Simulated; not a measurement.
# LaThN2

Computed with an electronic-structure code (plane waves, PAW, 420 eV cutoff): LDA, scalar-relativistic, no spin polarisation, 10×10×10 k-mesh, Gaussian smearing of 0.05 eV. The datasets are the program's generated set soft_2.

```
La N Th
1.0
     1.82324    1.05265    5.95530
    -1.82324    1.05265    5.95530
     0.00000   -2.10530    5.95530
La N Th
1 2 1
Cartesian
  0.0000 0.0000 0.0000
  0.0000 0.0000 13.5400
  0.0000 0.0000 4.3259
  0.0000 0.0000 8.9329
```

The chain of runs began from a structure of the Materials Project database, expanded in volume; all values here are this work's own. Such entries can be computed or ordered models and not known phases.

The cell is relaxed to zero pressure at this level.

The cell has space group R-3m (read at 0.01 Å). In it the stress is -0.02, -0.02, 0.01, 0.00, 0.00, 0.00 GPa and the largest force component 0.000 eV/Å. Each change below starts from this cell, without further relaxation. Stress is in GPa, positive in compression, in the order xx, yy, zz, yz, xz, xy; energies are counted from the cell above and are free energies with the smearing's entropy, which match forces and stress in a metal.

Q: What happens when atom 4 (Th) is moved by 0.12 Å along z?

A: The energy changes by 111.6 meV per cell, and the force on it along the shift is -1.867 eV/Å (−F/u = 15.56 eV/Å²). Stress: 0.70, 0.70, -0.25, 0.00, 0.00, 0.00.
```
atom  Fx (eV/Å)     Fy      Fz
 La1      0.000  0.000   1.100
  N2      0.000  0.000   0.341
  N3      0.000  0.000   0.426
 Th4      0.000  0.000  -1.867
```
In a harmonic crystal the energy would rise by −½F·u = ½ × 15.56 × 0.12² eV = 112.0 meV, which matches.

Q: What stress follows from an engineering strain of -2 % in yz, atoms carried along?

A: 0.40, -0.30, 0.07, 1.82, 0.00, 0.00 GPa; the energy changes by 7.8 meV per cell.
```tsv
atom	Fx (eV/Å)	Fy	Fz
La1	0.000	0.000	0.000
N2	0.000	-0.040	-0.001
N3	0.000	0.040	0.001
Th4	0.000	0.000	0.000
```
The change of the stress over the strain gives a clamped-atom stiffness of about 91 GPa for this component.
In a harmonic crystal the energy would rise by V(½Cε² − σ₀ε), with σ₀ the stress of the unstrained cell, = 7.8 meV, which matches.

For elements this heavy, spin–orbit coupling would shift levels and gaps; it isn't included here. The cell is a metal with an odd number of electrons, and spin polarisation wasn't tried.

Run times: 3 timed runs behind this (LDA single point; inputs of 4 atoms) took 12 to 22 s of wall time each, on 4 threads of Arm Neoverse N1. Launch command: `dft run input.yaml --threads 4 --pin off --max-ram 4096MiB --backend cpu --events-out ev --progress --plain --runs-dir out`. The hosts were shared, so the times are rough. The program was a development build.
